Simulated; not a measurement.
A (111) slab of TiAl2 (Cmmm (No. 65)), 12 planes, outer planes TiAl (top) and TiAl (bottom), with 24 atoms (Ti8Al16) in a surface cell of A = 35.011 Å², as cut from the bulk:

```
CELL_PARAMETERS angstrom
5.61539 0.00000 0.00000
-1.37752 6.23478 0.00000
0.00000 0.00000 25.08710
ATOMIC_POSITIONS crystal
Ti 0.69445 0.75446 0.29896
Al 0.18659 0.72239 0.30080
Al 0.53424 0.10136 0.33646
Al 0.03424 0.10136 0.33646
Al 0.88190 0.48033 0.37212
Ti 0.37403 0.44827 0.37396
Ti 0.22870 0.85582 0.40798
Al 0.72083 0.82375 0.40983
Al 0.06849 0.20272 0.44549
Al 0.56849 0.20272 0.44549
Al 0.41614 0.58169 0.48115
Ti 0.90827 0.54963 0.48299
Ti 0.76294 0.95718 0.51701
Al 0.25507 0.92512 0.51885
Al 0.60273 0.30409 0.55451
Al 0.10273 0.30409 0.55451
Al 0.95038 0.68306 0.59017
Ti 0.44252 0.65099 0.59202
Ti 0.29718 0.05854 0.62604
Al 0.78932 0.02648 0.62788
Al 0.13697 0.40545 0.66354
Al 0.63697 0.40545 0.66354
Al 0.48463 0.78442 0.69920
Ti 0.97676 0.75235 0.70104
```

These are results of DFT PBE, scalar-relativistic, plane waves, PAW, not measurements. Settings: cutoff 420 eV, Γ-centred mesh 7×6×1 on the computed 24-atom cell, Gaussian smearing of 0.10 eV; no spin polarisation. The cell repeats along c with a dipole correction in the vacuum.

Against the same 24 atoms in the bulk, the slab as cut lies 8.401 eV higher and the relaxed slab 7.748 eV higher.

Task: Work out the surface energy before and after relaxation.

Result: The slab has two faces, so γ = (E_slab − N·E_bulk)/(2A), the mean of both. As cut: 8.401/(2 × 35.011) = 0.1200 eV/Å², and 1 eV/Å² = 16.02 J/m², so γ = 1.92 J/m². Relaxed: 7.748/(2 × 35.011) = 0.1107 eV/Å² = 1.77 J/m². Relaxation recovers 8 % of the cost of cutting.

Task: What is the ideal work of this cut, per area?

Result: Griffith's ideal work is 2γ: 3.84 J/m² if the new faces stay rigid, 3.55 J/m² if they relax. Other cuts parallel to this plane can cost less. One thickness was run, 12 planes, so γ can still shift with it.

Wall-clock times, where recorded: PBE single point (2 runs, 6 to 24 atoms), 11 s to 3.4 min each on 2 threads; PBE cell relaxation (6 atoms), 4.3 min on one thread; PBE relaxation (24 atoms), 16 min on 2 threads. They ran on various Arm Neoverse and Intel Xeon processors. Launch command of the longest: `dft run input.yaml --threads 2 --pin off --max-ram 5120MiB --backend cpu --events-out ev --progress --plain --runs-dir out`. This isn't a like-for-like benchmark. The hosts were shared with other jobs. The program was a development build.
